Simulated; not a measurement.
Input deck for the program, then the block of the output on the nuclei.

The cell is a Materials Project structure (computed, not necessarily an observed phase), atoms as given.

```yaml
crystal:
  lattice:
    - [7.5304898805, 0.0, 0.0]
    - [0.0, 3.7364143, 0.0]
    - [-1.2190089966, 0.0, 9.2761538183]
  atoms:
    - { symbol: Li, position: [0.59972599, 0.75, 0.82565553] }
    - { symbol: Li, position: [0.40027401, 0.25, 0.17434447] }
    - { symbol: Li, position: [0.4251906, 0.75, 0.40531992] }
    - { symbol: Li, position: [0.5748094, 0.25, 0.59468008] }
    - { symbol: Ti, position: [0.16530445, 0.75, 0.96800215] }
    - { symbol: Ti, position: [0.83469555, 0.25, 0.03199785] }
    - { symbol: Ti, position: [0.26609416, 0.75, 0.65864385] }
    - { symbol: Ti, position: [0.73390584, 0.25, 0.34135615] }
    - { symbol: Ti, position: [0.05190115, 0.75, 0.27838162] }
    - { symbol: Ti, position: [0.94809885, 0.25, 0.72161838] }
    - { symbol: O, position: [0.25761521, 0.75, 0.16442285] }
    - { symbol: O, position: [0.74238479, 0.25, 0.83557715] }
    - { symbol: O, position: [0.17914751, 0.75, 0.44990653] }
    - { symbol: O, position: [0.82085249, 0.25, 0.55009347] }
    - { symbol: O, position: [0.49253425, 0.75, 0.62451506] }
    - { symbol: O, position: [0.50746575, 0.25, 0.37548494] }
    - { symbol: O, position: [0.35527731, 0.75, 0.87196184] }
    - { symbol: O, position: [0.64472269, 0.25, 0.12803816] }
    - { symbol: O, position: [0.00777775, 0.75, 0.75771792] }
    - { symbol: O, position: [0.99222225, 0.25, 0.24228208] }
    - { symbol: O, position: [0.80336879, 0.75, 0.33491074] }
    - { symbol: O, position: [0.19663121, 0.25, 0.66508926] }
    - { symbol: O, position: [0.90567486, 0.75, 0.04854716] }
    - { symbol: O, position: [0.09432514, 0.25, 0.95145284] }
kpoints:
  mp_grid: { grid: [4, 7, 3] }
scf:
  occupations: { method: fermi_dirac, width: 0.02 }
hamiltonian:
  xc: r2scan
  pseudopotentials: { kind: paw }
output:
  forces: true
  stress: true
  populations: true
  efg:
    quadrupole_moments_barn: { Li: -0.0401, Ti: 0.247, O: -0.02558 }
    contact_densities: true
```

```sh
dft run input.yaml --threads 1 --pin off --max-ram 2560MiB --backend cpu --events-out ev --progress --plain --runs-dir out
```

Of the output, the block on the nuclei alone is shown; the set-up, the SCF iterations, energies, forces and stress are cut. One atom of each set with nearly equal values is shown.

```
--- PAW observables at the nuclei: V_zz in 10²¹ V/m², potentials from the cell's mean, atoms counted from 1 ---
  atom   1  Li V_zz =    -0.067839   η = 0.4808   by run symmetry: allowed   C_q = +0.0658 MHz
            electrostatic potential = -170.669783 V   contact ρ = 94.026782 e/Å³
  atom   3  Li V_zz =    -0.131297   η = 0.2198   by run symmetry: allowed   C_q = +0.1273 MHz
            electrostatic potential = -171.083279 V   contact ρ = 94.084430 e/Å³
  atom   5  Ti V_zz =    +3.578001   η = 0.8860   by run symmetry: allowed   C_q = +21.3694 MHz
            electrostatic potential = -2523.896586 V   contact ρ = 56730.278430 e/Å³
  atom   7  Ti V_zz =    +1.202109   η = 0.7335   by run symmetry: allowed   C_q = +7.1795 MHz
            electrostatic potential = -2523.886449 V   contact ρ = 56730.221706 e/Å³
  atom   9  Ti V_zz =    +1.433078   η = 0.1646   by run symmetry: allowed   C_q = +8.5590 MHz
            electrostatic potential = -2523.745484 V   contact ρ = 56730.330944 e/Å³
  atom  11  O  V_zz =    -0.839650   η = 0.2673   by run symmetry: allowed   C_q = +0.5193 MHz
            electrostatic potential = -622.105666 V   contact ρ = 2152.238122 e/Å³
  atom  13  O  V_zz =    +1.358490   η = 0.1430   by run symmetry: allowed   C_q = -0.8403 MHz
            electrostatic potential = -622.358070 V   contact ρ = 2152.855247 e/Å³
  atom  15  O  V_zz =    +1.485466   η = 0.4479   by run symmetry: allowed   C_q = -0.9188 MHz
            electrostatic potential = -622.624839 V   contact ρ = 2152.344630 e/Å³
  atom  17  O  V_zz =    +1.312007   η = 0.7905   by run symmetry: allowed   C_q = -0.8115 MHz
            electrostatic potential = -622.477591 V   contact ρ = 2153.006781 e/Å³
  atom  19  O  V_zz =    +1.593065   η = 0.5967   by run symmetry: allowed   C_q = -0.9853 MHz
            electrostatic potential = -621.936297 V   contact ρ = 2151.658117 e/Å³
  atom  21  O  V_zz =    -3.110524   η = 0.6151   by run symmetry: allowed   C_q = +1.9239 MHz
            electrostatic potential = -622.269435 V   contact ρ = 2152.009702 e/Å³
  atom  23  O  V_zz =    +2.047735   η = 0.7467   by run symmetry: allowed   C_q = -1.2666 MHz
            electrostatic potential = -622.051991 V   contact ρ = 2151.668341 e/Å³
```

The run took 3.1 min of wall time (3.1 min of CPU time) and 1.4 GiB at its peak, on 1 thread of Arm Neoverse V1 (aarch64; 8 cores open to the job, memory cap 2.5 GiB, no GPU), a shared host with a load of 0.8 a core.

The largest force is 0.3 eV/Å, so the atoms aren't at the calculated equilibrium and relaxing them would move these values. With these PAW files V_zz is typically within 2 to 3 % of all-electron values, but misses above 10 % occur on Li.
